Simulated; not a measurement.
Compressing SrC2: a fit and a missing row

SrC2, C2/c, a = 6.955 Å, b = 4.368 Å, c = 7.727 Å, β = 107.5°. The structure is a COD entry; whether it is the stable form wasn't checked. The program: PBEsol, PAW, 420 eV, Γ-centred 8×8×4 mesh on 6 atoms, Gaussian smearing 0.02 eV; no spin polarisation. Shape and atoms are relaxed at each volume; pressure is positive in compression.

```tsv
V (Å³/atom)	P (GPa)
16.414	?
16.973	5.17
17.533	3.18
18.092	1.46
18.652	0.00
19.211	-1.28
19.771	-2.39
20.517	-3.73
```

Task: Take V0 = 18.652 Å³/atom, fit the third-order Birch–Murnaghan form to the other rows, and predict the missing pressure.

Result: With the Eulerian strain f = ½[(V0/V)^(2/3) − 1] and y = P/[3f(1 + 2f)^(5/2)], the form is the line y = B0 + 1.5 B0 (B0′ − 4) f. Rows (f, y): 0.03245, 45.4; 0.02105, 45.4; 0.01027, 45.0; -0.00975, 46.0; -0.01905, 46.1; -0.03078, 47.3. Means f = 0.0006983, y = 45.867; Σ(Δf)² = 0.003004, ΣΔfΔy = -0.08373; the slope is their ratio. y = 45.89 − 27.87 f GPa, so B0 = 45.9 GPa and B0′ = 4 + 2 × (-27.87)/(3 × 45.89) = 3.60. At V = 16.414, f = 0.04447, y = 44.65 and P = 7.37 GPa. The run gave 7.50 GPa, so the fit is 0.13 GPa too low, 1.2 % of the span of the series, against an rms of 0.03 GPa on the fitted rows. The row lies outside the fitted range. A fourth-order term fitted to the same rows gives P = 7.60 GPa at this row's volume (the line 7.37, the run 7.50), which recovers part of the miss.

Wall time of the runs with 6 atoms in the input, where recorded: PBEsol cell relaxation, 86 s on one thread of Intel Xeon Platinum 8259CL (Skylake/Cascade Lake); PBEsol fixed-volume relaxation (7 runs), 88 s to 2.2 min each on one thread of Arm Neoverse V1. The times give a sense of scale, and aren't a controlled comparison. The hosts were shared, and the program was a development build.
